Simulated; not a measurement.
# GaAs (F-43m): further runs, part 2 of 2

**3. Band structure, PBE, spin-orbit coupling, no magnetisation**

input.yaml

```yaml
crystal:
  lattice:
    - [0.0, 2.82685, 2.82685]
    - [2.82685, 0.0, 2.82685]
    - [2.82685, 2.82685, 0.0]
  atoms:
    - { symbol: As, position: [0.75, 0.75, 0.75] }
    - { symbol: Ga, position: [0.0, 0.0, 0.0] }
hamiltonian:
  xc: pbe
  pseudopotentials: { kind: paw_fr }
magnetization:
  noncollinear: true
  spin_orbit: true
kpoints:
  mp_grid: { grid: [8, 8, 8] }
  band_path:
    path:
      - [[0.0, 0.0, 0.0], [0.5, 0.0, 0.5], [0.5, 0.25, 0.75], [0.375, 0.375, 0.75], [0.0, 0.0, 0.0], [0.5, 0.5, 0.5], [0.625, 0.25, 0.625], [0.5, 0.25, 0.75], [0.5, 0.5, 0.5], [0.375, 0.375, 0.75]]
      - [[0.625, 0.25, 0.625], [0.5, 0.0, 0.5]]
    npoints: 14
scf:
  occupations: { method: fermi_dirac, width: 0.05 }
  n_extra_bands: 6
output:
  forces: true
  stress: true
  eigenvalues: true
  fatbands: false
  write_density: true
  write_potential: true
  elf: true
  volumetric_format: npy
```

Potentials or basis: built-in PAW.

Launch:

```console
$ dft run input.yaml --threads 2 --pin off --max-ram 5120MiB --backend cpu --events-out ev --progress --plain --runs-dir out
```

Output:

```text
Warning: RAYON_NUM_THREADS=2 ignored (pool sized by the plan → 2); use --threads N
scf.n_extra_bands = 6 over 28 filled bands (N_el = 28.0): the run solves 34 bands
Engine: dft, x86_64-unknown-linux-gnu
Pseudopotentials: kind: paw_fr
Pseudopotential: As, paw_fr, valence charge 15, recommended cutoff 420 eV (normal), As.paw#standard-fr
Pseudopotential: Ga, paw_fr, valence charge 13, recommended cutoff 420 eV (normal), Ga.paw#standard-fr
Functional definition: PBE
  parameter kappa = 0.804
  parameter beta = 0.06672455060314922
  exchange = pbe_x(kappa = kappa, mu = beta*pi^2/3)
  correlation = pbe_c(beta = beta)
non-collinear run that drives no moment, with spin-orbit: no starting moment large enough to seed its density (crystal.atoms[].spin), no starting occupations that ask for one, no magnetisation constraint and no magnetic field, so the semilocal B_xc is pinned to zero
Crystal: 2 atoms, lattice volume = 45.179 Å³
Basis set: ecut = 420 eV, 893 PW (Γ), exchange–correlation on 54×54×54 points (8 copies of the dense FFT grid, shifted against one another)
Bands: 34, of which v1, the nominal top of the filled ones, is band 28 counted from 1 (27 counted from 0)
Symmetry: 24 space group operations + 24 with time reversal
Magnetic group: BNS 216.75 (UNI 1577), of the structure as read, at distance tolerance 3.6e-5 Å
k-points: 29 of 512 (time reversal used)
Projection manifold: j_resolved (fully-relativistic pseudo-atomic orbitals)
Non-local potential: As, projectors of the file, l = 0: 2, l = 1: 4, l = 2: 6, l = 3: 2
Non-local potential: Ga, projectors of the file, l = 0: 2, l = 1: 4, l = 2: 6, l = 3: 2
PAW form: soft (Blöchl's): semilocal exchange-correlation on the pseudo side does not see the compensation charge
PAW one-centre angular grid: As, 590 points (default); XC on 64 Gauss nodes
PAW one-centre angular grid: Ga, 590 points (default); XC on 64 Gauss nodes
Initial density: superposition of atomic densities (chi_scale 0.1, normalization cell, long waves kept (reshape's long-wave potential 0.00 eV rms))
Initial wavefunctions: pseudopotential atomic-orbital guess
Functional: x = pbe(κ = 0.804, μ = 0.2195149727645171), c = pbe(β = 0.06672455060314922)
SCF iter   1: F=—  HF=-8640.112753 eV  |F-HF|=—  |Δ(HF+E_count)|=         —  Δρ=3.85e-2  dr2=4.20e-1  dr2_m=0.00e0 (ungated)  ethr=3.10e-3  |M|=0.00e0 ∫|m|=0.00e0 μB  |m|>n=0.0e0 m-floor=0.0e0 τ_xc=0.0e0  β_m=0.30  ⟨swp⟩=7.6  Hψ=4655  notcnv=0
preconditioner: auto → none  [insulator: Δε(μ)=0.382 eV  Ē_g=15.013 eV  σ=0.050 eV  W_gap=0.95  n_scr=14 (ndim 8)  ℏωp=23.4 eV  f_vac=0.001  D(μ)=0.00/eV (n_scr^D=0)  ε∞_Penn≈3.4]
SCF iter   2: F=—  HF=-8640.067980 eV  |F-HF|=—  |Δ(HF+E_count)|=   4.48e-2  Δρ=2.52e-2  dr2=1.81e-1  dr2_m=0.00e0 (ungated)  ethr=1.50e-3  |M|=0.00e0 ∫|m|=0.00e0 μB  |m|>n=0.0e0 m-floor=0.0e0 τ_xc=0.0e0  β_m=0.58  ⟨swp⟩=2.0  Hψ=1338  notcnv=0  defer=42
SCF iter   3: F=—  HF=-8640.046865 eV  |F-HF|=—  |Δ(HF+E_count)|=   2.11e-2  Δρ=5.22e-3  dr2=6.56e-3  dr2_m=0.00e0 (ungated)  ethr=6.48e-4  |M|=0.00e0 ∫|m|=0.00e0 μB  |m|>n=0.0e0 m-floor=0.0e0 τ_xc=0.0e0  β_m=0.48  ⟨swp⟩=3.2  Hψ=1582  notcnv=0  defer=45
SCF iter   4: F=—  HF=-8640.041701 eV  |F-HF|=—  |Δ(HF+E_count)|=   5.16e-3  Δρ=1.08e-3  dr2=1.93e-4  dr2_m=0.00e0 (ungated)  ethr=2.34e-5  |M|=0.00e0 ∫|m|=0.00e0 μB  |m|>n=0.0e0 m-floor=0.0e0 τ_xc=0.0e0  β_m=0.62  ⟨swp⟩=2.0  Hψ=1606  notcnv=0  defer=43
SCF iter   5: F=—  HF=-8640.041783 eV  |F-HF|=—  |Δ(HF+E_count)|=   8.15e-5  Δρ=2.76e-4  dr2=2.18e-5  dr2_m=0.00e0 (ungated)  ethr=6.88e-7  |M|=0.00e0 ∫|m|=0.00e0 μB  |m|>n=0.0e0 m-floor=0.0e0 τ_xc=0.0e0  β_m=0.61  ⟨swp⟩=2.0  Hψ=1737  notcnv=0  defer=43
SCF iter   6: F=—  HF=-8640.041789 eV  |F-HF|=—  |Δ(HF+E_count)|=   6.76e-6  Δρ=8.39e-5  dr2=2.20e-6  dr2_m=0.00e0 (ungated)  ethr=7.80e-8  |M|=0.00e0 ∫|m|=0.00e0 μB  |m|>n=0.0e0 m-floor=0.0e0 τ_xc=0.0e0  β_m=0.64  ⟨swp⟩=2.0  Hψ=1763  notcnv=0  defer=43
SCF iter   7: F=-8640.041790 eV  HF=-8640.041790 eV  |F-HF|=5.89e-8  |Δ(HF+E_count)|=   3.49e-7  Δρ=1.63e-5  dr2=8.17e-8  dr2_m=0.00e0 (ungated)  ethr=3.57e-10  |M|=0.00e0 ∫|m|=0.00e0 μB  |m|>n=0.0e0 m-floor=0.0e0 τ_xc=0.0e0  ⟨swp⟩=9.6  Hψ=7143  notcnv=0
SCF 1 converged in 7 iterations: F = -8640.041790 eV  dr2 = 8.17e-8
NSCF: frozen V_eff on 142 k-points
SCF converged after 7 iterations
Magnetization: |M| = 0.0000 μB,  M = (+0.0000, +0.0000, +0.0000) μB
Absolute magnetization: 0.0000 μB (∫|m|)
  site 0: m = (+0.0000, +0.0000, +0.0000) μB, |m| = 0.0000 μB  (R = 1.01 Å)
  site 1: m = (+0.0000, +0.0000, +0.0000) μB, |m| = 0.0000 μB  (R = 1.01 Å)
Free energy (F): -8640.041790 eV
Harris-Foulkes:  -8640.041790 eV  (|F-HF|=5.89e-8)
Internal energy: -8640.041741 eV  (E = F + TS)
E sigma→0 (E₀):  -8640.041766 eV
Entropy (-TS):   -0.000049 eV (-0.024 meV/atom)
Fermi energy:    8.515761 eV
--- Per-component energies (eV) ---
  E_band       = -311.876674
  E_kinetic    = 219.540080
  E_local      = -3915.562793  (includes V_loc(G=0)·N_el)
  E_nonlocal   = -245.356585
  E_hartree    = 1973.508670
  E_xc         = -148.519159
  E_vxc        = -137.549591  (∫ρ·V_xc dr)
  E_paw        = -3824.924028  (= ΣΔE_a)
  E_vpaw       = -179.958230  (= ΣTr[D̂ρ^β])
  E_aug_tail   = -0.000138  (compensation charges beyond the density's cutoff)
  E_ewald      = -2698.727786
  E_smearing   = -0.000049  (= −TS)
  E_closure    = 0.000000  (closes the sum)
  Σ components = -8640.041790   (vs F -8640.041790, Δ=0.00e0)
--- Forces (eV/Å), atoms counted from 1 ---
  atom   1  As     0.00000000    -0.00000000    -0.00000000
  atom   2  Ga    -0.00000000     0.00000000     0.00000000
  max |Σ_I F_I| component: 1.72e-16 eV/Å
--- Stress (GPa, compression-positive) ---
        3.265034      -0.000000      -0.000000
       -0.000000       3.265034       0.000000
        0.000000       0.000000       3.265034
  P = ⅓ Tr σ = 3.2650 GPa (32.650 kbar)
--- Band table (eV; the first three rows and the last of 29) ---
  k-point 0: bands = ["-27.3750", "-27.3750", "-27.3750", "-27.3750", "-26.6523", "-26.6523", "-26.6462", "-26.6462", "-26.6462", "-26.6462", "-6.8432", "-6.8432", "-6.8432", "-6.8432", "-6.4183", "-6.4183", "-6.3651", "-6.3651", "-6.3651", "-6.3651", "-4.5420", "-4.5420", "7.9588", "7.9588", "8.2935", "8.2935", "8.2935", "8.2935", "8.7009", "8.7009", "11.7974", "11.7974", "11.9835", "11.9835"]
  k-point 1: bands = ["-27.3750", "-27.3750", "-27.3749", "-27.3749", "-26.6521", "-26.6521", "-26.6462", "-26.6462", "-26.6461", "-26.6461", "-6.8467", "-6.8467", "-6.8448", "-6.8400", "-6.4209", "-6.4209", "-6.3697", "-6.3697", "-6.3651", "-6.3598", "-4.3590", "-4.3590", "6.2156", "6.2156", "7.8395", "7.8395", "8.0531", "8.0560", "9.7766", "9.7766", "12.1986", "12.1986", "12.3330", "12.3345"]
  k-point 2: bands = ["-27.3749", "-27.3749", "-27.3746", "-27.3746", "-26.6519", "-26.6519", "-26.6463", "-26.6463", "-26.6458", "-26.6457", "-6.8554", "-6.8554", "-6.8440", "-6.8372", "-6.4256", "-6.4256", "-6.3787", "-6.3787", "-6.3597", "-6.3522", "-3.8488", "-3.8488", "4.0468", "4.0468", "7.3993", "7.3993", "7.6075", "7.6108", "9.6362", "9.6362", "12.7264", "12.7264", "12.8469", "12.8484"]
  k-point 28: bands = ["-27.3746", "-27.3744", "-27.3743", "-27.3743", "-26.6514", "-26.6511", "-26.6458", "-26.6457", "-26.6456", "-26.6455", "-6.9083", "-6.8618", "-6.8223", "-6.8148", "-6.4855", "-6.3940", "-6.3777", "-6.3687", "-6.3518", "-6.3486", "-1.9829", "-1.9822", "1.5310", "1.5872", "4.5851", "4.7069", "4.8290", "4.8686", "12.6936", "12.8823", "12.9069", "12.9401", "13.5460", "13.6466"]
```

Wall time 5.1 s (2 threads of AMD EPYC 9R45 (Zen 5), shared host); peak memory 0.61 GiB.

What came out:

| Quantity | Value |
| --- | --- |
| Free energy | -8640.0418 eV |
| Pressure | 3.3 GPa |
| Band gap on the k mesh | 0.41 eV, direct |
| Band gap along the path | 0.41 eV, direct |

Levels at the corners of the path, in eV from the valence-band top:
```tsv
point	band 25	band 26	band 27	band 28	band 29	band 30	band 31	band 32
Γ	0.00	0.00	0.00	0.00	0.41	0.41	3.50	3.50
X	-2.83	-2.83	-2.75	-2.75	1.36	1.36	1.55	1.55
W	-3.71	-3.59	-3.46	-3.42	4.40	4.59	4.61	4.65
K	-4.00	-3.94	-2.37	-2.37	1.86	1.86	4.50	4.56
Γ	0.00	0.00	0.00	0.00	0.41	0.41	3.50	3.50
L	-1.36	-1.36	-1.15	-1.15	0.89	0.89	4.49	4.49
U	-4.00	-3.94	-2.37	-2.37	1.86	1.86	4.50	4.56
W	-3.71	-3.59	-3.46	-3.42	4.40	4.59	4.61	4.65
L	-1.36	-1.36	-1.15	-1.15	0.89	0.89	4.49	4.49
K	-4.00	-3.94	-2.37	-2.37	1.86	1.86	4.50	4.56
U	-4.00	-3.94	-2.37	-2.37	1.86	1.86	4.50	4.56
X	-2.83	-2.83	-2.75	-2.75	1.36	1.36	1.55	1.55
```

**4. Against experiment**

Step 2. A measured gap of GaAs is 1.418 eV (direct; 300 K; “Evidence of valence band perturbations in GaAsN/GaAs(001): A combined variable-angle spectroscopic ellipsometry and modulated photoreflectance investigation”, 2008, arxiv:0805.2212); the calculated 0.28 eV misses it by -1.14 eV. So large a miss can be the level of theory's own, or it may mean another phase, state or a wrong row. 3 values of this kind are on record (1.412 to 1.51 eV); this one was drawn at random among those near their median, those with a stated uncertainty first. Spin-orbit coupling on As, Ga is left out. The value is that of LDA, without temperature or zero-point motion. Semilocal functionals fall short of measured gaps as a rule.

Step 3. Measured gap of GaAs: 1.412 eV (direct; 300 K; “Evidence of valence band perturbations in GaAsN/GaAs(001): A combined variable-angle spectroscopic ellipsometry and modulated photoreflectance investigation”, 2008, arxiv:0805.2212). This calculation gives 0.41 eV (-1.00 eV). So large a miss can be the level of theory's own, or it may mean another phase, state or a wrong row. 3 values of this kind are on record (1.412 to 1.51 eV); this one was drawn at random among those near their median, those with a stated uncertainty first. The value is that of PBE, without temperature or zero-point motion. Semilocal functionals fall short of measured gaps as a rule.
